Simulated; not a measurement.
The system is Mo2C.

```
Mo C
1.0
     3.05605    0.00000    0.00000
    -1.52802    2.64662    0.00000
     0.00000    0.00000    4.63896
Mo C
2 1
Direct
  0.66667 0.33333 0.75023
  0.33333 0.66667 0.24977
  0.00000 0.00000 0.50000
```

The cell comes from a database or a generator and needn't be the stable form of this composition.

Base run:

* Program: an electronic-structure code
* Functional: PBEsol
* Potentials or basis: all-electron LAPW, scalar-relativistic
* Cutoff: 303 eV
* Density cutoff: 1212 eV
* Basis error allowed: 0.002 eV/atom
* k mesh: 10 × 10 × 6
* Occupations: fermi-dirac, width 0.05 eV
* Spin: no spin polarisation

Its results: pressure -5.8 GPa; largest force 0.124 eV/Å.

**Question.** After a change of settings the same cell gave: pressure -0.3 GPa; largest force 0.052 eV/Å. Which change was it?
A. functional from PBEsol to LDA
B. functional from PBEsol to r2SCAN
C. potentials or basis from all-electron LAPW, scalar-relativistic to all-electron PAW datasets made for the crystal
D. k mesh from 10 × 10 × 6 to 6 × 6 × 4; occupations from fermi-dirac, width 0.05 eV to fermi-dirac, width 0.03 eV

**Answer.** B.

Not every run made on this cell is shown here.

Run times: 8 timed runs behind this (inputs of 3 atoms) took 6.2 to 58 s of wall time each (median 19 s), on 2 threads of various AMD EPYC and Arm Neoverse processors. The hosts were shared, so the times are rough. The program was a development build.
